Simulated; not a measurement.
# CaBe2Ge2, relaxation

The input file (plane waves):

```yaml
crystal:
  lattice:
    - [3.994957, 0.0, 0.0]
    - [0.0, 3.994957, 0.0]
    - [0.0, 0.0, 9.858202]
  atoms:
    - { symbol: Ge, position: [0.25, 0.25, 0.368] }
    - { symbol: Ge, position: [0.75, 0.75, 0.632] }
    - { symbol: Ca, position: [0.25, 0.25, 0.749] }
    - { symbol: Ca, position: [0.75, 0.75, 0.251] }
    - { symbol: Be, position: [0.25, 0.25, 0.108] }
    - { symbol: Be, position: [0.75, 0.75, 0.892] }
    - { symbol: Ge, position: [0.75, 0.25, 0.0] }
    - { symbol: Ge, position: [0.25, 0.75, 0.0] }
    - { symbol: Be, position: [0.75, 0.25, 0.5] }
    - { symbol: Be, position: [0.25, 0.75, 0.5] }
  symmetry: { tolerance: 0.0003 }
kpoints:
  mp_grid: { grid: [8, 8, 3], shift: [0, 0, 0] }
magnetization:
  spin_polarized: false
scf:
  occupations: { method: gaussian, width: 0.1435 }
  lower_state_search: "off"
hamiltonian:
  pseudopotentials: { kind: paw }
  xc: pbe
basis:
  ecutwfc: 420
  fft_grid_basis: typed
relax:
  max_steps: 80
  cell: { p_target: 0.0 }
  f_tol: 0.03
output:
  forces: true
  stress: true
  eigenvalues: true
  bader: false
  populations: true
  elf: true
  write_potential: true
  volumetric_format: npy
  dos:
    e_range: [-12, 8]
    de: 0.05
    projected: { site_lists: { Be: [Be], Ca: [Ca], Ge: [Ge] } }
  write_density: true
checkpoint:
  read: saved_state
```

The command:

```bash
dft run input.yaml --threads 2 --pin off --max-ram 3584MiB --backend cpu --events-out ev --progress --plain --runs-dir out
```

Origin of the cell: a database entry, scaled a little.

The saved state is a converged single point of the same cell.

Steps («new basis» is an SCF on plane waves selected anew at the same cell):

```tsv
step	ΔF (meV/atom)	max force component (eV/Å)	P (GPa)	volume (Å³)	SCF iterations	step was
1	0.0	2.153	3.34	157.33	8	accepted
2	-58.2	0.626	1.73	157.22	8	accepted
3	-63.5	0.108	0.08	160.12	7	accepted
4	-64.0	0.036	-0.15	160.67	7	accepted
5	-64.0	0.017	-0.01	160.36	6	accepted
6	-64.0	0.001	0.00	160.34	7	accepted
7	-64.1	0.001	0.00	160.34	6	new basis
```

Step 1, with forces in eV/Å:

```xyz
10
Lattice="3.995 0.000 0.000 0.000 3.995 0.000 0.000 0.000 9.858" Properties=species:S:1:pos:R:3:forces:R:3 pbc="T T T" step=1
Ge    0.999    0.999    3.628    0.000    0.000   -0.491
Ge    2.996    2.996    6.230    0.000    0.000    0.491
Ca    0.999    0.999    7.384    0.000    0.000   -0.103
Ca    2.996    2.996    2.474    0.000    0.000    0.103
Be    0.999    0.999    1.065    0.000    0.000    2.153
Be    2.996    2.996    8.794    0.000    0.000   -2.153
Ge    2.996    0.999    0.000    0.000    0.000    0.000
Ge    0.999    2.996    0.000    0.000    0.000    0.000
Be    2.996    0.999    4.929    0.000    0.000    0.000
Be    0.999    2.996    4.929    0.000    0.000    0.000
```

Step 2, with forces in eV/Å:

```xyz
10
Lattice="4.006 0.000 0.000 0.000 4.006 0.000 0.000 0.000 9.797" Properties=species:S:1:pos:R:3:forces:R:3 pbc="T T T" step=2
Ge    1.002    1.002    3.587    0.000    0.000   -0.050
Ge    3.005    3.005    6.209    0.000    0.000    0.050
Ca    1.002    1.002    7.300    0.000    0.000    0.046
Ca    3.005    3.005    2.497    0.000    0.000   -0.046
Be    1.002    1.002    1.252    0.000    0.000    0.626
Be    3.005    3.005    8.545    0.000    0.000   -0.626
Ge    3.005    1.002    0.000    0.000    0.000    0.000
Ge    1.002    3.005    0.000    0.000    0.000    0.000
Be    3.005    1.002    4.898    0.000    0.000    0.000
Be    1.002    3.005    4.898    0.000    0.000    0.000
```

Step 3, with forces in eV/Å:

```xyz
10
Lattice="4.025 0.000 0.000 0.000 4.025 0.000 0.000 0.000 9.883" Properties=species:S:1:pos:R:3:forces:R:3 pbc="T T T" step=3
Ge    1.006    1.006    3.627    0.000    0.000    0.079
Ge    3.019    3.019    6.256    0.000    0.000   -0.079
Ca    1.006    1.006    7.395    0.000    0.000   -0.108
Ca    3.019    3.019    2.489    0.000    0.000    0.108
Be    1.006    1.006    1.341    0.000    0.000   -0.097
Be    3.019    3.019    8.543    0.000    0.000    0.097
Ge    3.019    1.006    0.000    0.000    0.000    0.000
Ge    1.006    3.019    0.000    0.000    0.000    0.000
Be    3.019    1.006    4.942    0.000    0.000    0.000
Be    1.006    3.019    4.942    0.000    0.000    0.000
```

Step 4, with forces in eV/Å:

```xyz
10
Lattice="4.038 0.000 0.000 0.000 4.038 0.000 0.000 0.000 9.852" Properties=species:S:1:pos:R:3:forces:R:3 pbc="T T T" step=4
Ge    1.010    1.010    3.627    0.000    0.000   -0.036
Ge    3.029    3.029    6.225    0.000    0.000    0.036
Ca    1.010    1.010    7.338    0.000    0.000    0.019
Ca    3.029    3.029    2.514    0.000    0.000   -0.019
Be    1.010    1.010    1.328    0.000    0.000    0.014
Be    3.029    3.029    8.524    0.000    0.000   -0.014
Ge    3.029    1.010    0.000    0.000    0.000    0.000
Ge    1.010    3.029    0.000    0.000    0.000    0.000
Be    3.029    1.010    4.926    0.000    0.000    0.000
Be    1.010    3.029    4.926    0.000    0.000    0.000
```

Step 5, with forces in eV/Å:

```xyz
10
Lattice="4.032 0.000 0.000 0.000 4.032 0.000 0.000 0.000 9.865" Properties=species:S:1:pos:R:3:forces:R:3 pbc="T T T" step=5
Ge    1.008    1.008    3.627    0.000    0.000    0.017
Ge    3.024    3.024    6.239    0.000    0.000   -0.017
Ca    1.008    1.008    7.351    0.000    0.000    0.016
Ca    3.024    3.024    2.515    0.000    0.000   -0.016
Be    1.008    1.008    1.330    0.000    0.000   -0.005
Be    3.024    3.024    8.535    0.000    0.000    0.005
Ge    3.024    1.008    0.000    0.000    0.000    0.000
Ge    1.008    3.024    0.000    0.000    0.000    0.000
Be    3.024    1.008    4.933    0.000    0.000    0.000
Be    1.008    3.024    4.933    0.000    0.000    0.000
```

Step 7, with forces in eV/Å:

```xyz
10
Lattice="4.033 0.000 0.000 0.000 4.033 0.000 0.000 0.000 9.859" Properties=species:S:1:pos:R:3:forces:R:3 pbc="T T T" step=7
Ge    1.008    1.008    3.626    0.000    0.000   -0.001
Ge    3.025    3.025    6.233    0.000    0.000    0.001
Ca    1.008    1.008    7.349    0.000    0.000   -0.001
Ca    3.025    3.025    2.510    0.000    0.000    0.001
Be    1.008    1.008    1.329    0.000    0.000    0.000
Be    3.025    3.025    8.530    0.000    0.000    0.000
Ge    3.025    1.008    0.000    0.000    0.000    0.000
Ge    1.008    3.025    0.000    0.000    0.000    0.000
Be    3.025    1.008    4.929    0.000    0.000    0.000
Be    1.008    3.025    4.929    0.000    0.000    0.000
```

* Free energy lowered by: 64.1 meV/atom
* Volume change: 1.91 %
* Final pressure: 0.00 GPa
* Relaxation steps listed: 7
* Gap on the mesh: none (metal)

Caveats: the database entry stands far from equilibrium and may be faulty; the relaxation held the start's symmetry, so the end may be a saddle point.

Time: 72 s of wall time on 2 CPU thread(s) of a shared host, from a saved density.
